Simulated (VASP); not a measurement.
**SnS2: single point with PBE+D3(BJ)**

SnS2, a slab with vacuum:

```
CELL_PARAMETERS angstrom
3.66465 0.00000 0.00000
-1.83232 3.17368 0.00000
0.00000 0.00000 23.43654
ATOMIC_POSITIONS crystal
S 0.00000 0.00000 0.19201
S 0.66667 0.33333 0.31866
S 0.66667 0.66667 0.46971
S 0.33333 0.00000 0.59636
Sn 0.33333 0.66667 0.25533
Sn 0.00000 0.33333 0.53303
```

The cell isn't the ideal one: upper layer slid by (0/6, 2/6) of the cell.

| Property | Result |
| --- | --- |
| Program | VASP 6.6.1 |
| Task | single point |
| Functional | PBE |
| Dispersion | D3(BJ) |
| Potentials or basis | VASP PAW PBE potentials, release 64 (S, Sn_d) |
| Cutoff | 520 eV |
| k mesh | 9 × 9 × 1 |
| Occupations | gaussian, width 0.05 eV |
| Spin | no spin polarisation |
| Dipole correction | yes |
| Further INCAR settings | ALGO = Fast; EDIFF = 1e-06; NBANDS = 35 |

```
Largest force              : 0.036 eV/Å
Band gap on the k mesh     : 1.52 eV, indirect (least direct gap 1.77 eV)
Dispersion energy per atom : -0.261 eV
```

Forces in eV/Å, atoms in the order of the input:
```
S    0.003  0.000  0.012
S    0.008 -0.029  0.021
S   -0.008  0.029 -0.021
S   -0.003  0.000 -0.012
Sn   0.000  0.006  0.024
Sn   0.000 -0.006 -0.024
```

Levels at points of the mesh, in eV from the valence-band top:
```
           k point  band 23  band 24  band 25  band 26  band 27  band 28  band 29  band 30
(0.00, 0.00, 0.00)    -0.11    -0.11    -0.09    -0.09     2.28     2.69     3.86     3.87
```

Run time: 8.5 min on 1 thread of Intel(R) Xeon(R) 6975P-C (Granite Rapids), on a shared host, peak memory 0.55 GiB.

Caveat: spin-orbit coupling is left out, which moves the levels of the heavy elements.
